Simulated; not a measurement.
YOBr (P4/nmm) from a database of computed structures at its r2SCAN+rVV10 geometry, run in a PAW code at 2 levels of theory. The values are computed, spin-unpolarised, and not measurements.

The DDH-PBE0 input:
```yaml
crystal:
  lattice:
    - [3.8330730179, 0.0, 0.0]
    - [0.0, 3.8330730179, 0.0]
    - [0.0, 0.0, 8.2057941765]
  atoms:
    - { symbol: "Y", position: [0.0, 0.5, 0.1371909379] }
    - { symbol: "Y", position: [0.5, 0.0, 0.8628090621] }
    - { symbol: Br, position: [0.0, 0.5, 0.6645507131] }
    - { symbol: Br, position: [0.5, 0.0, 0.3354492869] }
    - { symbol: O, position: [0.0, 0.0, 0.0] }
    - { symbol: O, position: [0.5, 0.5, 0.0] }
  host: atoms
kpoints:
  mp_grid: { grid: [4, 4, 2] }
  band_path:
    path:
      - [0.0, 0.0, 0.0]
      - [0.0, 0.5, 0.0]
      - [0.5, 0.5, 0.0]
      - [0.0, 0.0, 0.5]
      - [0.0, 0.5, 0.5]
      - [0.5, 0.5, 0.5]
    npoints: 1
hamiltonian:
  xc:
    exchange: pbe
    correlation: pbe
    exx: { coeff: inverse_dielectric }
scf:
  occupations: { method: fixed }
  n_extra_bands: 5
output:
  forces: true
  stress: true
  eigenvalues: true
```

Main results, then, where recorded, the levels near the gap in eV from the Fermi energy (columns number the bands from 0), one row a point of the path (Γ, X, M, Z, R, A):
```
Crystal: 6 atoms, lattice volume = 120.563 Å³
Symmetry: 16 space group operations
Space group: P4/nmm (ITA 129)
```
```
ε∞ on k-mesh 4×4×2 of a primitive cell: xx 4.4725, yy 4.4725, zz 3.8494; 3/Tr ε∞, of that cell with its empty space = 0.23447866986784693
Basis set: ecut = 420 eV, 2363 PW (Γ)
k-points: 12 of 32
SCF 1 stopped early in 2 iterations: F = -14411.124439 eV  dr2 = 4.84e-4
SCF 2 stopped early in 7 iterations: F = -14419.101800 eV  dr2 = 2.53e-6
hybrid outer 1: dexx = +2.652e-2 eV, tail = 3.73e-5 eV
SCF 3 converged in 5 iterations: F = -14419.102324 eV  dr2 = 1.96e-9
hybrid outer 2: dexx = +1.313e-6 eV, tail = 1.79e-8 eV, Δε = 2.23e-3 eV, ΔF = 5.62e-4 eV/Å
Free energy (F): -14419.102324 eV
Fermi energy:    5.405657 eV
--- Forces (eV/Å), atoms counted from 1 ---
  atom   1  Y       0.00000      0.00000    -0.21143
  atom   2  Y       0.00000      0.00000      0.21143
  atom   3  Br      0.00000      0.00000      0.01527
  atom   4  Br      0.00000      0.00000    -0.01527
  atom   5  O       0.00000      0.00000      0.00000
  atom   6  O       0.00000      0.00000      0.00000
--- Stress (GPa, compression-positive) ---
        0.563143       0.000000       0.000000
        0.000000       0.563143       0.000000
        0.000000       0.000000       0.827905
  P = ⅓ Tr σ = 0.6514 GPa (6.514 kbar)
```
```tsv
band_19	band_20	band_21	band_22	band_23	band_24	band_25	band_26
-1.017	-1.017	-0.153	-0.153	0.000	6.233	6.477	6.870
-1.589	-0.992	-0.992	-0.580	-0.580	7.187	7.187	7.495
-1.317	-1.189	-1.189	-0.996	-0.996	6.686	6.686	8.032
-1.089	-0.562	-0.562	-0.461	-0.461	6.615	6.658	7.053
-1.683	-0.707	-0.707	-0.570	-0.570	7.130	7.130	7.800
-1.456	-1.188	-1.188	-0.921	-0.921	6.972	6.972	8.041
```

DDH-PBE0 gives a direct gap of 6.23 eV at Γ.

Question: In the first input these blocks are replaced (the band path and keys that only write files left aside):
```yaml
hamiltonian:
  xc: r2scan0
```
(crystal.host left out)
What comes out?

Answer:
```
Basis set: ecut = 500 eV, 3037 PW (Γ)
k-points: 12 of 32
SCF 1 stopped early in 4 iterations: F = -14456.527578 eV  dr2 = 1.03e-3
SCF 2 stopped early in 7 iterations: F = -14454.165234 eV  dr2 = 1.47e-6
hybrid outer 1: dexx = +1.743e-2 eV, tail = 3.29e-5 eV
SCF 3 converged in 5 iterations: F = -14454.165810 eV  dr2 = 1.12e-9
hybrid outer 2: dexx = +9.632e-7 eV, tail = 1.37e-8 eV, Δε = 2.08e-3 eV, ΔF = 1.96e-3 eV/Å
Free energy (F): -14454.165810 eV
Fermi energy:    5.115490 eV
--- Forces (eV/Å), atoms counted from 1 ---
  atom   1  Y       0.00000      0.00000    -0.23906
  atom   2  Y       0.00000      0.00000      0.23906
  atom   3  Br      0.00000      0.00000      0.03863
  atom   4  Br      0.00000      0.00000    -0.03863
  atom   5  O       0.00000      0.00000      0.00000
  atom   6  O       0.00000      0.00000      0.00000
--- Stress (GPa, compression-positive) ---
       -0.051427       0.000000       0.000000
        0.000000      -0.051427       0.000000
        0.000000       0.000000       0.029666
  P = ⅓ Tr σ = -0.0244 GPa (-0.244 kbar)
```
```tsv
band_19	band_20	band_21	band_22	band_23	band_24	band_25	band_26
-1.038	-1.038	-0.167	-0.167	0.000	6.705	7.044	7.386
-1.622	-0.999	-0.999	-0.592	-0.592	7.730	7.730	7.987
-1.354	-1.223	-1.223	-1.008	-1.008	7.141	7.141	8.577
-1.073	-0.573	-0.573	-0.482	-0.482	7.124	7.153	7.581
-1.715	-0.717	-0.717	-0.581	-0.581	7.673	7.673	8.303
-1.500	-1.223	-1.223	-0.936	-0.936	7.435	7.435	8.592
```
r2SCAN0 gives a direct gap of 6.71 eV at Γ. The mean stress, 0.0 GPa, is small, and the program warns that its thresholds are loose for a hybrid's stress.

Totals of different functionals can't be compared.

The runs are scalar-relativistic, without spin-orbit coupling.

The meshes of the hybrids are coarse, so their gaps aren't converged to the digits shown.

Run times: 6 timed runs behind this (inputs of 6 atoms) took 4.3 to 58 s of wall time each (median 31 s), on 4 threads of Arm Neoverse V1. For example: PBE band structure, 4.3 s; r2SCAN+rVV10 relaxation, 22 s; r2SCAN0 single point, 57 s. Launch command: `dft run input.yaml --threads 4 --pin off --max-ram 5529MiB --backend cpu --events-out ev --progress --plain --runs-dir out`. This isn't a like-for-like benchmark. The machines were shared with other jobs. The program was a development build.
